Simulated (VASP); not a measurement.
Ca3PbO: band structure with PBE

Ca3PbO:

```
Pb Ca O
1.0
     4.84700    0.00000    0.00000
     0.00000    4.84700    0.00000
     0.00000    0.00000    4.84700
Pb Ca O
1 3 1
Direct
  0.00000 0.00000 0.00000
  0.50000 0.50000 0.00000
  0.50000 0.00000 0.50000
  0.00000 0.50000 0.50000
  0.50000 0.50000 0.50000
```

* Program: VASP 6.6.1
* Task: band structure
* Functional: PBE
* Potentials or basis: VASP PAW PBE potentials, release 64 (Pb_d, Ca_sv, O)
* Cutoff: 520 eV
* k mesh: 6 × 6 × 6
* Occupations: fermi-dirac, width 0.05 eV
* Spin: no spin polarisation
* Further INCAR settings: ALGO = Normal; EDIFF = 1e-06; NBANDS = 33

```json
{
 "Pressure": "1.0 GPa",
 "Band gap along the path": "none (metal or under the smearing width)"
}
```

Levels at the corners of the path, in eV from the Fermi level:
```
point  band 23  band 24  band 25  band 26  band 27  band 28
    Γ    -0.07    -0.07     0.04     0.04     0.04     0.70
    X    -3.35    -0.94    -0.94     1.01     1.08     2.07
    X    -3.35    -0.94    -0.94     1.01     1.08     2.07
    M    -2.38    -2.38    -1.05     1.45     1.94     1.94
    M    -2.38    -2.38    -1.05     1.45     1.94     1.94
    Γ    -0.07    -0.07     0.04     0.04     0.04     0.70
    Γ    -0.07    -0.07     0.04     0.04     0.04     0.70
    R    -1.71    -1.71    -1.71     0.95     0.95     0.95
    R    -1.71    -1.71    -1.71     0.95     0.95     0.95
    X    -3.35    -0.94    -0.94     1.01     1.08     2.07
    M    -2.38    -2.38    -1.05     1.45     1.94     1.94
    R    -1.71    -1.71    -1.71     0.95     0.95     0.95
```

Run time: 4.5 min on 1 thread of Intel(R) Xeon(R) Platinum 8259CL CPU @ 2.50GHz (Skylake/Cascade Lake), on a shared host, peak memory 0.26 GiB.

Caveat: spin-orbit coupling is left out, which moves the levels of the heavy elements.
